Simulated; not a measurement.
Runs of the program on Ca2CuCl2O2. Symmetry: I4/mmm, No. 139, tetragonal system. The conventional cell has a = 3.866 Å, b = 3.866 Å, c = 14.975 Å, α = 90.00°, β = 90.00°, γ = 90.00°. Cu (site symmetry 4/mmm) is surrounded by 4 O at 1.93 Å. Ca (site symmetry 4mm) has 4 O at 2.49 Å as nearest neighbours. Cl (site symmetry 4mm) is surrounded by 1 Cu at 2.73 Å and 4 Ca at 2.97 Å. Around O (site symmetry mmm) lie 2 Cu at 1.93 Å.

| task | level | potentials or basis | U | cell | k mesh | cutoff (eV) | smearing | hubbard projectors | double counting | other keys | gap on the mesh (eV) | pressure (GPa) | largest force (eV/Å) |
| --- | --- | --- | --- | --- | --- | --- | --- | --- | --- | --- | --- | --- | --- |
| relaxation of the atoms | PBEsol | built-in PAW | - | atoms relaxed from: atoms moved at random, drawn with an rms of 0.15 Å | 6 × 6 × 7 | 420 | fermi-dirac 0.025 eV | - | - | scf.eigensolver.kind = davidson; basis.precision = f64 | none | -2.2 | 0.01 |
| single point | PBE | built-in PAW | - | atoms moved at random, drawn with an rms of 0.05 Å | 10 × 10 × 10 | 420 | fermi-dirac 0.05 eV | - | - | - | none | 2.6 | 1.40 |
| density of states | PBE+U | PseudoDojo standard (PBE files) | Cu d U = 2 eV | as given | 10 × 10 × 10 | 1252 | methfessel-paxton 0.025 eV | ortho-atomic | fll (the default) | - | none | 2.1 | 0.07 |
| single point | PBE | built-in PAW | - | as given | 10 × 10 × 10 | 420 | fermi-dirac 0.05 eV | - | - | - | none | 2.0 | (a) |

Alike in all rows: no spin polarisation.

**Question.** Estimate the missing entries.

**Answer.** (a) 0.09.

Caveats: an odd number of electrons without spin polarisation forces a metal; a magnetic or distorted state may lie lower; the run has no spin polarisation; semilocal functionals often make such compounds metallic where correlation or magnetic order opens a gap, which also shifts bond lengths (some runs); the PAW data sets come from PBE, with cores solved anew for the run's functional, which leaves a small shift of forces and pressure (some runs); the thresholds are loose for stress (some runs); U without spin polarisation on a metal has little footing (some runs).

A gap of «none» marks a metal or a gap under the smearing width.

Timing: 4 timed runs behind this (inputs of 7 atoms) took 21 s to 3 min of wall time each, on 4 threads of AMD EPYC 7R13 (Zen 3) or Intel Xeon Platinum 8259CL (Skylake/Cascade Lake). Among them: PBE single point (2 runs), 21 to 86 s each; PBEsol relaxation, 3 min. Launch command: `dft run input.yaml --threads 4 --pin off --max-ram 10240MiB --backend cpu --events-out ev --progress --plain --runs-dir out`. The times give a sense of scale, and aren't a controlled comparison. The hosts were shared with other jobs. The program was a development build.
